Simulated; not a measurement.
Band table of LaHg

```xyz
2
Lattice="3.8370 0.0000 0.0000 0.0000 3.8370 0.0000 0.0000 0.0000 3.8370" Properties=species:S:1:pos:R:3 pbc="T T T"
La    1.9185    1.9185    1.9185
Hg    0.0000    0.0000    0.0000
```

Atom numbers follow the list: La1, Hg2.

The cell is COD entry 1523850, as deposited and not checked against the literature; nothing was relaxed.

Spin–orbit coupling is left out, though it moves levels of the heavy atoms by tenths of an eV or more.

Level of theory: DFT, PBE, all-electron LAPW, scalar-relativistic.

Sampling and basis: a Γ-centred 11×11×11 k mesh, Fermi–Dirac smearing of 0.08 eV, basis error target 1 meV/atom, no spin polarisation.

Path points, in fractions of the reciprocal vectors: Γ (0.000, 0.000, 0.000), X (0.000, 0.500, 0.000), M (0.500, 0.500, 0.000), R (0.500, 0.500, 0.500). Levels in eV from the Fermi level; bands 22 to 36, counted from the lowest band of the run. The gap is zero.

```
# k(1/Å) point b22 b23 b24 b25 b26 b27 b28 b29 b30 b31 b32 b33 b34 b35 b36
0.000 Γ -16.50 -16.50 -16.50 -7.67 -7.67 -7.22 -7.22 -7.22 -7.07 -0.06 -0.06 1.47 1.47 1.47 1.58
0.058 - -16.51 -16.50 -16.50 -7.67 -7.66 -7.22 -7.22 -7.22 -7.05 -0.06 -0.05 1.46 1.47 1.47 1.58
0.117 - -16.54 -16.50 -16.50 -7.66 -7.64 -7.22 -7.22 -7.22 -6.99 -0.06 -0.03 1.43 1.47 1.47 1.58
0.175 - -16.59 -16.50 -16.50 -7.66 -7.61 -7.22 -7.22 -7.22 -6.89 -0.07 -0.01 1.37 1.46 1.46 1.57
0.234 - -16.65 -16.49 -16.49 -7.65 -7.57 -7.22 -7.22 -7.22 -6.75 -0.08 -0.01 1.30 1.44 1.44 1.57
0.292 - -16.72 -16.49 -16.49 -7.63 -7.52 -7.23 -7.23 -7.21 -6.58 -0.10 -0.08 1.25 1.42 1.42 1.56
0.351 - -16.80 -16.48 -16.48 -7.62 -7.47 -7.23 -7.23 -7.21 -6.38 -0.24 -0.11 1.23 1.38 1.38 1.55
0.409 - -16.88 -16.48 -16.48 -7.61 -7.41 -7.23 -7.23 -7.20 -6.15 -0.51 -0.13 1.26 1.33 1.33 1.54
0.468 - -16.96 -16.47 -16.47 -7.59 -7.36 -7.23 -7.23 -7.20 -5.89 -0.85 -0.14 1.26 1.26 1.32 1.54
0.526 - -17.03 -16.47 -16.47 -7.58 -7.31 -7.23 -7.23 -7.20 -5.62 -1.24 -0.16 1.18 1.18 1.38 1.53
0.585 - -17.10 -16.47 -16.47 -7.57 -7.26 -7.23 -7.23 -7.19 -5.33 -1.64 -0.17 1.09 1.09 1.44 1.52
0.643 - -17.15 -16.46 -16.46 -7.56 -7.23 -7.23 -7.22 -7.19 -5.03 -2.04 -0.19 1.02 1.02 1.48 1.51
0.702 - -17.19 -16.46 -16.46 -7.55 -7.23 -7.23 -7.20 -7.19 -4.74 -2.40 -0.20 0.95 0.95 1.51 1.52
0.760 - -17.22 -16.46 -16.46 -7.55 -7.23 -7.23 -7.19 -7.18 -4.51 -2.68 -0.20 0.91 0.91 1.51 1.53
0.819 X -17.23 -16.46 -16.46 -7.55 -7.23 -7.23 -7.18 -7.17 -4.42 -2.79 -0.20 0.90 0.90 1.51 1.54
0.877 - -17.22 -16.47 -16.46 -7.54 -7.23 -7.23 -7.19 -7.17 -4.43 -2.76 -0.18 0.89 0.91 1.52 1.54
0.936 - -17.22 -16.49 -16.45 -7.54 -7.25 -7.24 -7.20 -7.17 -4.45 -2.67 -0.13 0.85 0.95 1.54 1.56
0.994 - -17.21 -16.53 -16.45 -7.52 -7.28 -7.25 -7.21 -7.16 -4.49 -2.54 -0.03 0.80 1.00 1.54 1.62
1.053 - -17.20 -16.58 -16.44 -7.51 -7.31 -7.27 -7.23 -7.15 -4.54 -2.35 0.09 0.75 1.08 1.54 1.68
1.111 - -17.18 -16.64 -16.43 -7.50 -7.35 -7.28 -7.26 -7.13 -4.59 -2.13 0.25 0.68 1.16 1.54 1.66
1.170 - -17.16 -16.70 -16.43 -7.50 -7.39 -7.31 -7.28 -7.10 -4.65 -1.88 0.42 0.62 1.24 1.54 1.63
1.228 - -17.15 -16.77 -16.42 -7.50 -7.43 -7.33 -7.31 -7.07 -4.70 -1.60 0.56 0.61 1.30 1.54 1.59
1.287 - -17.13 -16.84 -16.41 -7.51 -7.47 -7.35 -7.34 -7.03 -4.74 -1.31 0.49 0.78 1.36 1.55 1.55
1.345 - -17.11 -16.90 -16.40 -7.52 -7.51 -7.37 -7.36 -6.99 -4.78 -1.01 0.43 0.92 1.40 1.51 1.55
1.404 - -17.09 -16.95 -16.39 -7.54 -7.53 -7.39 -7.39 -6.95 -4.80 -0.71 0.37 0.99 1.43 1.50 1.55
1.462 - -17.08 -17.00 -16.38 -7.57 -7.54 -7.41 -7.41 -6.92 -4.82 -0.41 0.32 0.96 1.45 1.51 1.55
1.521 - -17.07 -17.03 -16.38 -7.59 -7.55 -7.42 -7.42 -6.90 -4.83 -0.13 0.28 0.85 1.46 1.53 1.55
1.579 - -17.06 -17.06 -16.37 -7.60 -7.56 -7.43 -7.43 -6.89 -4.84 0.11 0.25 0.70 1.46 1.55 1.55
1.638 M -17.06 -17.06 -16.37 -7.60 -7.56 -7.43 -7.43 -6.88 -4.84 0.24 0.24 0.60 1.47 1.55 1.55
1.720 - -17.06 -17.06 -16.37 -7.59 -7.56 -7.43 -7.42 -6.89 -4.84 0.02 0.25 0.77 1.46 1.55 1.55
1.803 - -17.05 -17.04 -16.38 -7.57 -7.54 -7.42 -7.40 -6.92 -4.83 -0.32 0.28 0.96 1.45 1.53 1.53
1.886 - -17.03 -17.01 -16.39 -7.55 -7.51 -7.41 -7.36 -6.97 -4.84 -0.65 0.33 1.05 1.43 1.49 1.52
1.968 - -17.00 -16.96 -16.40 -7.53 -7.48 -7.39 -7.32 -7.03 -4.89 -0.89 0.37 1.03 1.40 1.45 1.53
2.051 - -16.96 -16.91 -16.42 -7.52 -7.44 -7.37 -7.28 -7.10 -5.01 -1.00 0.40 0.93 1.37 1.40 1.56
2.134 - -16.92 -16.86 -16.43 -7.51 -7.40 -7.35 -7.24 -7.18 -5.20 -0.95 0.40 0.80 1.35 1.37 1.58
2.216 - -16.86 -16.79 -16.45 -7.52 -7.36 -7.33 -7.27 -7.21 -5.48 -0.76 0.36 0.69 1.35 1.36 1.59
2.299 - -16.79 -16.73 -16.46 -7.54 -7.35 -7.32 -7.30 -7.19 -5.80 -0.47 0.29 0.63 1.36 1.37 1.60
2.382 - -16.72 -16.67 -16.47 -7.56 -7.44 -7.29 -7.28 -7.18 -6.13 -0.21 0.20 0.70 1.39 1.40 1.60
2.465 - -16.66 -16.62 -16.48 -7.59 -7.51 -7.26 -7.26 -7.19 -6.44 -0.08 0.12 0.92 1.42 1.43 1.59
2.547 - -16.59 -16.57 -16.49 -7.62 -7.58 -7.25 -7.24 -7.20 -6.70 -0.05 0.05 1.18 1.44 1.45 1.59
2.630 - -16.55 -16.53 -16.50 -7.65 -7.63 -7.23 -7.23 -7.21 -6.91 -0.05 -0.01 1.35 1.46 1.47 1.58
2.713 - -16.51 -16.51 -16.50 -7.66 -7.66 -7.23 -7.22 -7.22 -7.03 -0.05 -0.04 1.45 1.47 1.47 1.58
2.795 Γ -16.50 -16.50 -16.50 -7.67 -7.67 -7.22 -7.22 -7.22 -7.07 -0.06 -0.06 1.47 1.47 1.47 1.58
2.897 - -16.51 -16.51 -16.51 -7.66 -7.66 -7.23 -7.23 -7.22 -7.01 -0.05 -0.05 1.43 1.47 1.47 1.58
2.998 - -16.55 -16.53 -16.53 -7.62 -7.62 -7.23 -7.23 -7.22 -6.82 -0.01 -0.01 1.29 1.45 1.45 1.59
3.099 - -16.60 -16.56 -16.56 -7.57 -7.57 -7.25 -7.25 -7.22 -6.53 0.05 0.05 1.04 1.38 1.38 1.61
3.201 - -16.66 -16.61 -16.61 -7.50 -7.50 -7.26 -7.26 -7.24 -6.17 0.13 0.13 0.73 1.27 1.27 1.63
3.302 - -16.71 -16.66 -16.66 -7.43 -7.43 -7.28 -7.27 -7.27 -5.81 0.19 0.19 0.51 1.14 1.14 1.66
3.403 - -16.76 -16.71 -16.71 -7.36 -7.36 -7.33 -7.27 -7.27 -5.46 0.10 0.10 0.49 1.09 1.09 1.69
3.505 - -16.81 -16.77 -16.77 -7.39 -7.32 -7.32 -7.24 -7.24 -5.16 -0.19 -0.19 0.64 1.19 1.19 1.71
3.606 - -16.85 -16.82 -16.82 -7.44 -7.31 -7.31 -7.17 -7.17 -4.90 -0.58 -0.58 0.85 1.33 1.33 1.64
3.707 - -16.89 -16.87 -16.87 -7.46 -7.31 -7.31 -7.10 -7.10 -4.65 -1.00 -1.00 0.87 1.45 1.45 1.59
3.808 - -16.92 -16.92 -16.92 -7.44 -7.29 -7.29 -7.03 -7.03 -4.37 -1.39 -1.39 0.52 1.52 1.52 1.59
3.910 - -16.96 -16.96 -16.96 -7.39 -7.28 -7.28 -6.97 -6.97 -4.04 -1.72 -1.72 -0.14 1.57 1.57 1.60
4.011 - -16.98 -16.98 -16.98 -7.33 -7.27 -7.27 -6.92 -6.92 -3.65 -1.98 -1.98 -0.93 1.60 1.60 1.61
4.112 - -17.00 -17.00 -17.00 -7.28 -7.26 -7.26 -6.88 -6.88 -3.16 -2.14 -2.14 -1.70 1.61 1.61 1.61
4.214 R -17.01 -17.01 -17.01 -7.26 -7.26 -7.26 -6.87 -6.87 -2.77 -2.20 -2.20 -2.20 1.62 1.62 1.62
4.296 - -17.01 -17.00 -17.00 -7.27 -7.26 -7.26 -6.88 -6.88 -3.07 -2.16 -2.15 -1.83 1.61 1.61 1.61
4.379 - -17.01 -16.98 -16.98 -7.30 -7.28 -7.26 -6.92 -6.89 -3.48 -2.06 -2.03 -1.23 1.60 1.61 1.61
4.462 - -17.02 -16.95 -16.95 -7.35 -7.30 -7.26 -6.97 -6.91 -3.83 -1.90 -1.85 -0.57 1.58 1.60 1.60
4.544 - -17.03 -16.91 -16.90 -7.40 -7.33 -7.26 -7.04 -6.93 -4.11 -1.69 -1.63 0.10 1.54 1.58 1.59
4.627 - -17.05 -16.86 -16.85 -7.45 -7.35 -7.26 -7.11 -6.96 -4.32 -1.43 -1.43 0.68 1.47 1.56 1.59
4.710 - -17.07 -16.80 -16.79 -7.48 -7.36 -7.26 -7.19 -7.00 -4.47 -1.29 -1.14 1.11 1.36 1.53 1.58
4.793 - -17.09 -16.74 -16.73 -7.49 -7.36 -7.27 -7.26 -7.03 -4.57 -1.29 -0.82 1.18 1.36 1.52 1.57
4.875 - -17.12 -16.68 -16.67 -7.48 -7.35 -7.34 -7.25 -7.06 -4.61 -1.43 -0.50 0.93 1.48 1.54 1.56
4.958 - -17.14 -16.62 -16.61 -7.45 -7.40 -7.32 -7.25 -7.09 -4.61 -1.70 -0.17 0.65 1.53 1.56 1.59
5.041 - -17.17 -16.57 -16.56 -7.45 -7.40 -7.28 -7.24 -7.12 -4.59 -2.01 0.14 0.37 1.51 1.55 1.63
5.123 - -17.19 -16.52 -16.52 -7.49 -7.34 -7.25 -7.24 -7.14 -4.54 -2.32 0.13 0.42 1.38 1.54 1.66
5.206 - -17.21 -16.49 -16.48 -7.52 -7.28 -7.23 -7.21 -7.16 -4.48 -2.57 -0.05 0.66 1.15 1.54 1.60
5.289 - -17.22 -16.47 -16.46 -7.54 -7.24 -7.23 -7.19 -7.17 -4.44 -2.73 -0.17 0.83 0.97 1.54 1.54
5.371 X -17.23 -16.46 -16.46 -7.55 -7.23 -7.23 -7.18 -7.17 -4.42 -2.79 -0.20 0.90 0.90 1.51 1.54
6.529 R -17.01 -17.01 -17.01 -7.26 -7.26 -7.26 -6.87 -6.87 -2.77 -2.20 -2.20 -2.20 1.62 1.62 1.62
6.588 - -17.01 -17.01 -17.00 -7.26 -7.26 -7.26 -6.88 -6.87 -2.95 -2.18 -2.18 -1.99 1.61 1.62 1.62
6.646 - -17.01 -17.01 -16.98 -7.27 -7.27 -7.27 -6.90 -6.87 -3.25 -2.11 -2.11 -1.60 1.61 1.61 1.61
6.705 - -17.01 -17.01 -16.94 -7.29 -7.28 -7.28 -6.94 -6.87 -3.54 -2.01 -2.01 -1.17 1.60 1.61 1.61
6.763 - -17.02 -17.02 -16.90 -7.31 -7.30 -7.30 -7.00 -6.87 -3.80 -1.86 -1.86 -0.73 1.58 1.60 1.60
6.822 - -17.02 -17.02 -16.84 -7.34 -7.32 -7.32 -7.06 -6.87 -4.02 -1.68 -1.68 -0.28 1.55 1.60 1.60
6.880 - -17.03 -17.03 -16.77 -7.38 -7.34 -7.34 -7.13 -6.88 -4.22 -1.47 -1.47 0.16 1.50 1.59 1.59
6.939 - -17.03 -17.03 -16.70 -7.41 -7.36 -7.36 -7.21 -6.88 -4.38 -1.23 -1.23 0.55 1.43 1.58 1.58
6.997 - -17.04 -17.04 -16.63 -7.45 -7.37 -7.37 -7.29 -6.88 -4.51 -0.97 -0.97 0.86 1.32 1.58 1.58
7.056 - -17.05 -17.05 -16.56 -7.49 -7.39 -7.39 -7.36 -6.88 -4.62 -0.70 -0.70 1.10 1.17 1.57 1.57
7.114 - -17.05 -17.05 -16.50 -7.52 -7.43 -7.40 -7.40 -6.88 -4.70 -0.43 -0.43 1.00 1.26 1.56 1.56
7.173 - -17.06 -17.06 -16.45 -7.56 -7.49 -7.42 -7.42 -6.88 -4.76 -0.17 -0.17 0.84 1.36 1.56 1.56
7.231 - -17.06 -17.06 -16.41 -7.58 -7.53 -7.42 -7.42 -6.88 -4.81 0.04 0.04 0.71 1.42 1.56 1.56
7.290 - -17.06 -17.06 -16.38 -7.60 -7.56 -7.43 -7.43 -6.88 -4.83 0.19 0.19 0.63 1.46 1.55 1.55
7.348 M -17.06 -17.06 -16.37 -7.60 -7.56 -7.43 -7.43 -6.88 -4.84 0.24 0.24 0.60 1.47 1.55 1.55
```

Time and hardware: the run behind this (2 atoms in its input) needed 15 s of wall time on one thread of Intel Xeon 6975P-C (Granite Rapids), with a peak memory of 0.42 GiB. Launch command: `dft run input.yaml --threads 1 --pin off --max-ram 2048MiB --backend cpu --events-out ev --progress --plain --runs-dir out`. The host was shared, so the time is rough. The program was a development build.
